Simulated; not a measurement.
# Al3Ir: one candidate structure

Aim: relax Al3Ir from this start, Cu3Au (L1_2) type (Pm-3m, No. 221), and see where it ends.

Program: an electronic-structure code. Level of theory: DFT PBE, scalar-relativistic, plane waves, PAW. These are calculated values, not measurements.

## (1) Starting point

The structure is cubic, space group Pm-3m (No. 221). Conventional cell: a = 3.925 Å, b = 3.925 Å, c = 3.925 Å, α = 90.00°, β = 90.00°, γ = 90.00°. Al (site symmetry 4/mmm) is surrounded by 8 Al at 2.78 Å and 4 Ir at 2.78 Å. Ir (site symmetry m-3m) is surrounded by 12 Al at 2.78 Å.

Structure file:

```cif
data_structure
_symmetry_space_group_name_H-M 'Pm-3m'
_symmetry_Int_Tables_number 221
_cell_length_a 3.9253
_cell_length_b 3.9253
_cell_length_c 3.9253
_cell_angle_alpha 90.000
_cell_angle_beta 90.000
_cell_angle_gamma 90.000
_cell_volume 60.48
loop_
_atom_site_label
_atom_site_type_symbol
_atom_site_symmetry_multiplicity
_atom_site_Wyckoff_symbol
_atom_site_fract_x
_atom_site_fract_y
_atom_site_fract_z
_atom_site_occupancy
Al1 Al 3 c 0.00000 0.50000 0.50000 1
Ir1 Ir 1 a 0.00000 0.00000 0.00000 1
```

This is candidate A: Cu3Au (L1_2) type (Pm-3m, No. 221).

## (2) Probe: one point at the start (candidate A)

Contents of input.yaml:

```yaml
crystal:
  lattice:
    - [3.9253331524, 0.0, 0.0]
    - [0.0, 3.9253331524, 0.0]
    - [0.0, 0.0, 3.9253331524]
  atoms:
    - { symbol: Al, position: [0.0, 0.5, 0.5] }
    - { symbol: Al, position: [0.5, 0.0, 0.5] }
    - { symbol: Al, position: [0.5, 0.5, 0.0] }
    - { symbol: Ir, position: [0.0, 0.0, 0.0] }
basis:
  ecutwfc: 420
kpoints:
  mp_grid: { grid: [6, 6, 6] }
hamiltonian:
  xc: pbe
scf:
  occupations: { method: gaussian, width: 0.1 }
  lower_state_search: "off"
output:
  forces: true
  stress: true
  eigenvalues: true
```

Run with:

```
dft run input.yaml --threads 1 --pin off --max-ram 2560MiB --backend cpu --events-out ev --progress --plain --runs-dir out
```

What it wrote:

```text
[... 31 lines left out ...]
SCF 1 converged in 6 iterations: F = -13549.683316 eV  dr2 = 1.68e-8
SCF converged after 6 iterations
Free energy (F): -13549.683316 eV
Harris-Foulkes:  -13549.683316 eV  (|F-HF|=1.27e-8)
Internal energy: -13549.681230 eV  (E = F + TS)
E sigma→0 (E₀):  -13549.682273 eV
Entropy (-TS):   -0.002086 eV (-0.522 meV/atom)
Fermi energy:    12.653836 eV
--- Per-component energies (eV) ---
  E_band       = -225.239737
  E_kinetic    = 694.220936
  E_local      = -2216.486048  (includes V_loc(G=0)·N_el)
  E_nonlocal   = 102.567067
  E_hartree    = 913.270307
  E_xc         = -388.473239
  E_vxc        = -388.771421  (∫ρ·V_xc dr)
  E_paw        = -10625.622881  (= ΣΔE_a)
  E_vpaw       = -243.304535  (= ΣTr[D̂ρ^β])
  E_aug_tail   = 0.000057  (compensation charges beyond the density's cutoff)
  E_ewald      = -2029.157430
  E_smearing   = -0.002086  (= −TS)
  E_closure    = 0.000000  (closes the sum)
  Σ components = -13549.683316   (vs F -13549.683316, Δ=0.00e0)
--- Forces (eV/Å), atoms counted from 1 ---
  atom   1  Al     0.00000000     0.00000000    -0.00000000
  atom   2  Al    -0.00000000    -0.00000000     0.00000000
  atom   3  Al     0.00000000     0.00000000    -0.00000000
  atom   4  Ir     0.00000000    -0.00000000     0.00000000
  max |Σ_I F_I| component: 1.08e-30 eV/Å
--- Stress (GPa, compression-positive) ---
       -5.724624      -0.000000       0.000000
       -0.000000      -5.724624       0.000000
        0.000000       0.000000      -5.724624
  P = ⅓ Tr σ = -5.7246 GPa (-57.246 kbar)
--- Band table (eV; the first three rows and the last of 20) ---
  k-point 0: bands = ["-79.3883", "-36.2905", "-36.2905", "-36.2905", "1.1232", "7.7855", "7.7855", "9.8824", "9.8824", "9.8824", "10.2624", "10.2624", "10.2624", "12.0967", "15.9957", "15.9957", "18.3583"]
  k-point 1: bands = ["-79.3883", "-36.2919", "-36.2904", "-36.2904", "1.4121", "7.1358", "7.9009", "9.2326", "9.2326", "9.6686", "9.9191", "11.1198", "11.1198", "13.2232", "15.4293", "16.7186", "17.7013"]
  k-point 2: bands = ["-79.3883", "-36.2947", "-36.2903", "-36.2903", "2.2612", "5.3706", "8.1593", "8.7053", "8.7053", "9.9946", "10.0981", "12.2789", "12.2789", "13.7184", "14.4612", "15.9243", "15.9243"]
  k-point 19: bands = ["-79.3882", "-36.2951", "-36.2951", "-36.2951", "6.4321", "6.4321", "6.4321", "7.4622", "8.8816", "8.8816", "8.8816", "10.2055", "10.8093", "10.8093", "13.6366", "13.6366", "13.6366"]
```

Run time: 0.74 s. Hardware: 1 thread of Intel Xeon 6975P-C (Granite Rapids), shared host; peak memory 0.33 GiB.

Read-out: pressure -5.7 GPa, largest force 0.00 eV/Å, gap on this mesh none (metal). With stress or forces this large, a rough relaxation on a coarse mesh goes ahead of the careful one.

## (3) Rough relaxation on the coarse mesh (candidate A)

Edit input.yaml of step 2 so:

```diff
@@ -13,3 +13,3 @@
 kpoints:
-  mp_grid: { grid: [6, 6, 6] }
+  mp_grid: { grid: [4, 4, 4] }
 hamiltonian:
@@ -23 +23,6 @@
   eigenvalues: true
+relax:
+  adjacent_minimum: "off"
+  f_tol: 0.04
+  max_steps: 70
+  cell: { stress_tol: 0.4 }
```

Run with:

```
dft run input.yaml --threads 1 --pin off --max-ram 2560MiB --backend cpu --events-out ev --progress --plain --runs-dir out
```

What it wrote:

```text
Warning: RAYON_NUM_THREADS=1 ignored (pool sized by the plan → 1); use --threads N
Engine: dft, x86_64-unknown-linux-gnu
Pseudopotentials: kind: paw
Pseudopotential: Al, paw, valence charge 3, recommended cutoff 420 eV (normal), Al.paw
Pseudopotential: Ir, paw, valence charge 17, recommended cutoff 420 eV (normal), Ir.paw
Functional definition: PBE
  parameter kappa = 0.804
  parameter beta = 0.06672455060314922
  exchange = pbe_x(kappa = kappa, mu = beta*pi^2/3)
  correlation = pbe_c(beta = beta)
Crystal: 4 atoms, lattice volume = 60.482 Å³
Basis set: ecut = 420 eV, 1213 PW (Γ), exchange–correlation on 54×54×54 points (8 copies of the dense FFT grid, shifted against one another)
Bands: 17, of which v1, the nominal top of the filled ones, is band 13 counted from 1 (12 counted from 0)
Symmetry: 48 space group operations
Space group: Pm-3m (ITA 221), of the structure as read, at distance tolerance 3.9e-5 Å
k-points: 10 of 64
Non-local potential: Al, projectors of the file, l = 0: 2, l = 1: 2, l = 2: 1
Non-local potential: Ir, projectors of the file, l = 0: 3, l = 1: 2, l = 2: 2, l = 3: 1
PAW form: soft (Blöchl's): semilocal exchange-correlation on the pseudo side does not see the compensation charge
PAW one-centre angular grid: Al, 110 points (default); XC on 64 Gauss nodes
PAW one-centre angular grid: Ir, 590 points (default); XC on 64 Gauss nodes
Initial density: superposition of atomic densities (neutral atoms: chi_scale 0, normalization atom), corrected by the library's trained network
Initial wavefunctions: pseudopotential atomic-orbital guess
Functional: x = pbe(κ = 0.804, μ = 0.2195149727645171), c = pbe(β = 0.06672455060314922)
SCF iter   1: F=—  HF=-13549.651513 eV  |F-HF|=—  |Δ(HF+E_count)|=         —  Δρ=1.05e-2  dr2=1.26e-1  ethr=1.77e-3  ⟨swp⟩=5.7  Hψ=890  notcnv=0
preconditioner: auto → Resta (q_TF=auto, 2.370 Å⁻¹)  ε∞=10.4  [insulator: Δε(μ)=0.525 eV  Ē_g=6.624 eV  σ=0.100 eV  W_gap=0.67  n_scr=18 (ndim 8)  ℏωp=20.3 eV  f_vac=0.000  D(μ)=1.93/eV (n_scr^D=18)  ε∞_Penn≈10.4]
SCF iter   2: F=—  HF=-13549.630546 eV  |F-HF|=—  |Δ(HF+E_count)|=   2.10e-2  Δρ=2.91e-3  dr2=5.69e-3  ethr=4.84e-4  ⟨swp⟩=2.0  Hψ=315  notcnv=0
SCF iter   3: F=—  HF=-13549.629833 eV  |F-HF|=—  |Δ(HF+E_count)|=   7.14e-4  Δρ=1.14e-3  dr2=4.45e-4  ethr=2.19e-5  ⟨swp⟩=2.3  Hψ=230  notcnv=0
SCF iter   4: F=—  HF=-13549.629863 eV  |F-HF|=—  |Δ(HF+E_count)|=   3.04e-5  Δρ=9.42e-5  dr2=7.02e-6  ethr=1.71e-6  ⟨swp⟩=2.3  Hψ=271  notcnv=0
SCF iter   5: F=—  HF=-13549.629773 eV  |F-HF|=—  |Δ(HF+E_count)|=   8.96e-5  Δρ=1.79e-5  dr2=2.98e-7  ethr=2.70e-8  ⟨swp⟩=2.1  Hψ=257  notcnv=0
SCF iter   6: F=-13549.629773 eV  HF=-13549.629773 eV  |F-HF|=2.45e-9  |Δ(HF+E_count)|=   5.27e-8  Δρ=3.38e-6  dr2=6.58e-9  ethr=3.85e-10  ⟨swp⟩=4.4  Hψ=597  notcnv=0
SCF 1 converged in 6 iterations: F = -13549.629773 eV  dr2 = 6.58e-9
relax step   1: F+E_penalty+E_count = -13549.62977329 eV  Δ(F+E_penalty+E_count) = +0.000e0 eV  max|allowed force component| = 5.362e-31 eV/Å  Δτ_max = 0.0000 Å  P = -5.279 GPa  Ω = 60.482 Å³  (6 SCF iters, dr2 threshold 1.00e-7 eV, accepted)
Crystal: 4 atoms, lattice volume = 57.102 Å³
Basis set: ecut = 420 eV, 1141 PW (Γ), exchange–correlation on 54×54×54 points (8 copies of the dense FFT grid, shifted against one another)
Initial density: handed on by an earlier stage of this run
Initial wavefunctions: those handed on with the density
iter 1 solved again at ethr=4.57e-5 eV; its pass at ethr=3.10e-3 eV (dr2=1.19e-2 eV) is discarded
SCF iter   1: F=—  HF=-13549.659736 eV  |F-HF|=—  |Δ(HF+E_count)|=         —  Δρ=3.81e-3  dr2=1.21e-2  ethr=4.57e-5  ⟨swp⟩=1.0  Hψ=1027  notcnv=0
preconditioner: auto → Resta (q_TF=auto, 2.393 Å⁻¹)  ε∞=9.9  [insulator: Δε(μ)=0.544 eV  Ē_g=7.005 eV  σ=0.100 eV  W_gap=0.67  n_scr=18 (ndim 8)  ℏωp=20.8 eV  f_vac=0.000  D(μ)=1.93/eV (n_scr^D=18)  ε∞_Penn≈9.9]
SCF iter   2: F=—  HF=-13549.656357 eV  |F-HF|=—  |Δ(HF+E_count)|=   3.38e-3  Δρ=1.28e-3  dr2=9.86e-4  ethr=4.57e-5  ⟨swp⟩=2.3  Hψ=240  notcnv=0
SCF iter   3: F=—  HF=-13549.656047 eV  |F-HF|=—  |Δ(HF+E_count)|=   3.10e-4  Δρ=7.11e-4  dr2=2.20e-4  ethr=3.79e-6  ⟨swp⟩=2.2  Hψ=229  notcnv=0
SCF iter   4: F=—  HF=-13549.655835 eV  |F-HF|=—  |Δ(HF+E_count)|=   2.12e-4  Δρ=2.05e-4  dr2=2.00e-5  ethr=8.47e-7  ⟨swp⟩=1.0  Hψ=170  notcnv=0
SCF iter   5: F=-13549.655825 eV  HF=-13549.655825 eV  |F-HF|=1.82e-7  |Δ(HF+E_count)|=   1.01e-5  Δρ=2.21e-5  dr2=2.80e-7  ethr=1.54e-9  ⟨swp⟩=3.0  Hψ=602  notcnv=0
SCF 2 converged in 5 iterations: F = -13549.655825 eV  dr2 = 2.80e-7
relax step   2: F+E_penalty+E_count = -13549.65582511 eV  Δ(F+E_penalty+E_count) = -2.605e-2 eV  max|allowed force component| = 6.874e-31 eV/Å  Δτ_max = 0.0000 Å  P = +3.413 GPa  Ω = 57.102 Å³  energy of the carried Pulay correction = +1.642e-3 eV  (5 SCF iters, dr2 threshold 4.00e-7 eV, accepted)
Crystal: 4 atoms, lattice volume = 58.384 Å³
Basis set: ecut = 420 eV, 1189 PW (Γ), exchange–correlation on 54×54×54 points (8 copies of the dense FFT grid, shifted against one another)
iter 1 solved again at ethr=6.69e-6 eV; its pass at ethr=3.10e-3 eV (dr2=1.74e-3 eV) is discarded
SCF iter   1: F=—  HF=-13549.668440 eV  |F-HF|=—  |Δ(HF+E_count)|=         —  Δρ=1.49e-3  dr2=1.96e-3  ethr=6.69e-6  ⟨swp⟩=1.6  Hψ=1030  notcnv=0
preconditioner: auto → Resta (q_TF=auto, 2.384 Å⁻¹)  ε∞=10.0  [insulator: Δε(μ)=0.573 eV  Ē_g=6.886 eV  σ=0.100 eV  W_gap=0.67  n_scr=18 (ndim 8)  ℏωp=20.6 eV  f_vac=0.000  D(μ)=1.93/eV (n_scr^D=18)  ε∞_Penn≈10.0]
SCF iter   2: F=—  HF=-13549.667915 eV  |F-HF|=—  |Δ(HF+E_count)|=   5.25e-4  Δρ=5.16e-4  dr2=1.67e-4  ethr=6.69e-6  ⟨swp⟩=2.1  Hψ=233  notcnv=0
SCF iter   3: F=—  HF=-13549.667773 eV  |F-HF|=—  |Δ(HF+E_count)|=   1.42e-4  Δρ=2.80e-4  dr2=3.46e-5  ethr=6.43e-7  ⟨swp⟩=2.1  Hψ=228  notcnv=0
SCF iter   4: F=—  HF=-13549.667753 eV  |F-HF|=—  |Δ(HF+E_count)|=   2.01e-5  Δρ=7.72e-5  dr2=2.97e-6  ethr=1.33e-7  ⟨swp⟩=1.0  Hψ=170  notcnv=0
SCF iter   5: F=-13549.667752 eV  HF=-13549.667752 eV  |F-HF|=2.33e-8  |Δ(HF+E_count)|=   1.40e-6  Δρ=7.61e-6  dr2=3.58e-8  ethr=1.54e-9  ⟨swp⟩=5.0  Hψ=722  notcnv=0
SCF 3 converged in 5 iterations: F = -13549.667752 eV  dr2 = 3.58e-8
relax step   3: F+E_penalty+E_count = -13549.66775157 eV  Δ(F+E_penalty+E_count) = -1.193e-2 eV  max|allowed force component| = 2.981e-31 eV/Å  Δτ_max = 0.0000 Å  P = -0.202 GPa  Ω = 58.384 Å³  energy of the carried Pulay correction = +1.009e-3 eV  (5 SCF iters, dr2 threshold 4.00e-7 eV, accepted)
Initial wavefunctions: pseudopotential atomic-orbital guess (no wavefunctions were taken with the density)
iter 1 solved again at ethr=1.46e-8 eV; its pass at ethr=3.10e-3 eV (dr2=3.80e-6 eV) is discarded
SCF iter   1: F=—  HF=-13549.666964 eV  |F-HF|=—  |Δ(HF+E_count)|=         —  Δρ=6.20e-5  dr2=3.86e-7  ethr=1.46e-8  ⟨swp⟩=3.1  Hψ=1366  notcnv=0
preconditioner: auto → Resta (q_TF=auto, 2.384 Å⁻¹)  ε∞=10.0  [insulator: Δε(μ)=0.568 eV  Ē_g=6.881 eV  σ=0.100 eV  W_gap=0.67  n_scr=18 (ndim 8)  ℏωp=20.6 eV  f_vac=0.000  D(μ)=1.93/eV (n_scr^D=18)  ε∞_Penn≈10.0]
SCF iter   2: F=—  HF=-13549.666877 eV  |F-HF|=—  |Δ(HF+E_count)|=   8.64e-5  Δρ=3.24e-5  dr2=1.00e-7  ethr=1.48e-9  ⟨swp⟩=2.2  Hψ=283  notcnv=0
SCF iter   3: F=—  HF=-13549.666877 eV  |F-HF|=—  |Δ(HF+E_count)|=   1.12e-7  Δρ=8.24e-6  dr2=2.16e-8  ethr=3.85e-10  ⟨swp⟩=2.2  Hψ=287  notcnv=0
SCF iter   4: F=-13549.666878 eV  HF=-13549.666878 eV  |F-HF|=1.27e-10  |Δ(HF+E_count)|=   4.96e-9  Δρ=1.18e-6  dr2=5.60e-10  ethr=9.85e-12  ⟨swp⟩=2.7  Hψ=709  notcnv=0
SCF 4 converged in 4 iterations: F = -13549.666878 eV  dr2 = 5.60e-10
relax step   4: F+E_penalty+E_count = -13549.66687750 eV  Δ(F+E_penalty+E_count) = +8.741e-4 eV  max|allowed force component| = 3.142e-30 eV/Å  Δτ_max = 0.0000 Å  P = -0.220 GPa  Ω = 58.384 Å³  stress off target by 2.20e-1 GPa  SCF on the basis re-selected at this cell (its energy is not comparable with the rows above)  (4 SCF iters)
basis re-selected at this cell: Δ(F+E_penalty+E_count) = +8.741e-4 eV, ΔP = -0.018 GPa vs the last step (what re-selecting the basis moved, of the pressure what is left beyond the Pulay correction that the steps carried, after the strain that the cell walked since its last selection, with what the two solves' SCF thresholds leave and, on support functions, any second-order correction that the steps lacked; it is no measure of the basis error at this ecutwfc). This SCF's stress stands 2.20e-1 GPa from its target on what of the cell is left free (relax.cell.stress_tol is 4.00e-1 GPa) and its largest allowed force component is 3.14e-30 eV/Å (relax.f_tol is 4.00e-2 eV/Å): within both
SCF converged after 4 iterations
Free energy (F): -13549.666878 eV
Harris-Foulkes:  -13549.666878 eV  (|F-HF|=1.27e-10)
Internal energy: -13549.657236 eV  (E = F + TS)
E sigma→0 (E₀):  -13549.662057 eV
Entropy (-TS):   -0.009641 eV (-2.410 meV/atom)
Fermi energy:    13.320178 eV
--- Per-component energies (eV) ---
  E_band       = -212.263166
  E_kinetic    = 697.633309
  E_local      = -2183.929536  (includes V_loc(G=0)·N_el)
  E_nonlocal   = 103.041251
  E_hartree    = 902.593572
  E_xc         = -389.787036
  E_vxc        = -390.491187  (∫ρ·V_xc dr)
  E_paw        = -10626.020721  (= ΣΔE_a)
  E_vpaw       = -243.704117  (= ΣTr[D̂ρ^β])
  E_aug_tail   = 0.000055  (compensation charges beyond the density's cutoff)
  E_ewald      = -2053.188130
  E_smearing   = -0.009641  (= −TS)
  E_closure    = -0.000000  (closes the sum)
  Σ components = -13549.666878   (vs F -13549.666878, Δ=0.00e0)
--- Forces (eV/Å), atoms counted from 1 ---
  atom   1  Al     0.00000000     0.00000000     0.00000000
  atom   2  Al    -0.00000000     0.00000000     0.00000000
  atom   3  Al    -0.00000000    -0.00000000    -0.00000000
  atom   4  Ir     0.00000000     0.00000000    -0.00000000
  max |Σ_I F_I| component: 4.26e-30 eV/Å
--- Stress (GPa, compression-positive) ---
       -0.219955       0.000000       0.000000
        0.000000      -0.219955       0.000000
        0.000000       0.000000      -0.219955
  P = ⅓ Tr σ = -0.2200 GPa (-2.200 kbar)
--- Band table (eV; the first three rows and the last of 10) ---
  k-point 0: bands = ["-78.7839", "-35.7029", "-35.7029", "-35.7029", "1.4079", "8.1913", "8.1913", "10.3774", "10.3774", "10.3774", "10.7447", "10.7447", "10.7447", "12.5848", "16.8499", "16.8499", "19.0529"]
  k-point 1: bands = ["-78.7838", "-35.7063", "-35.7027", "-35.7027", "2.0711", "6.7031", "8.4315", "9.3777", "9.3777", "10.2469", "10.4578", "12.2200", "12.2200", "14.2035", "15.6975", "17.4926", "17.4926"]
  k-point 2: bands = ["-78.7838", "-35.7097", "-35.7025", "-35.7025", "3.9151", "4.0155", "8.7120", "8.9504", "8.9504", "10.5416", "11.1780", "13.6907", "13.6907", "13.9620", "14.7538", "15.4480", "15.4480"]
  k-point 9: bands = ["-78.7837", "-35.7083", "-35.7083", "-35.7083", "6.8352", "6.8352", "6.8352", "7.8286", "9.3307", "9.3307", "9.3307", "10.7393", "11.3681", "11.3681", "14.3500", "14.3500", "14.3500"]
--- Relaxed structure (3 steps of the walk, 3 accepted, 1 SCFs on fresh bases) ---
  F+E_penalty+E_count = -13549.66687750 eV   max|allowed force component| = 3.142e-30 eV/Å   (the final SCF, on the basis selected at the relaxed cell)
  cell:  # Å, volume = 58.3836 Å³
    - [3.8793906976509316, 3.6913657267422018e-34, 3.851859888774472e-34]
    - [1.7654357823549663e-34, 3.8793906976509316, 0.0]
    - [4.49383653690355e-34, 0.0, 3.8793906976509316]
  atoms:
    - { symbol: Al, position: [-3.0665071434903006e-36, 0.5, 0.5] }
    - { symbol: Al, position: [0.5, 1.5971391372354013e-36, 0.5] }
    - { symbol: Al, position: [0.5, 0.5, -1.5332535717458078e-36] }
    - { symbol: Ir, position: [-3.066507143494134e-36, -1.9165669646824903e-37, 1.5332535717458686e-36] }
```

It took 2 s on 1 thread of Intel Xeon 6975P-C (Granite Rapids), shared host; peak memory 0.33 GiB.

Step by step:

| step | E - E(step 1) (eV/cell) | largest force component (eV/Å) | pressure (GPa) | volume (Å³) |
| --- | --- | --- | --- | --- |
| 1 | 0.0000 | 0.0000 | -5.28 | 60.48 |
| 2 | -0.0261 | 0.0000 | 3.41 | 57.10 |
| 3 | -0.0380 | 0.0000 | -0.20 | 58.38 |
| 4 | -0.0371 | 0.0000 | -0.22 | 58.38 |

Step 1 is the start. Step 4 repeats the geometry before it on a plane-wave basis chosen anew for that cell, so its energy need not be comparable with the rows above.

|  | before | after | change |
| --- | --- | --- | --- |
| a (Å) | 3.925 | 3.879 | -1.2 % |
| b (Å) | 3.925 | 3.879 | -1.2 % |
| c (Å) | 3.925 | 3.879 | -1.2 % |
| volume (Å³/atom) | 15.12 | 14.60 | -3.5 % |
| shortest distance (Å) | 2.776 | 2.743 | -1.2 % |
| space group (0.01 Å) | Pm-3m | Pm-3m | same |

The run keeps the 48 symmetry operations of the start, so it could not have lowered the symmetry.

(Part 1 of 2 ends here.)
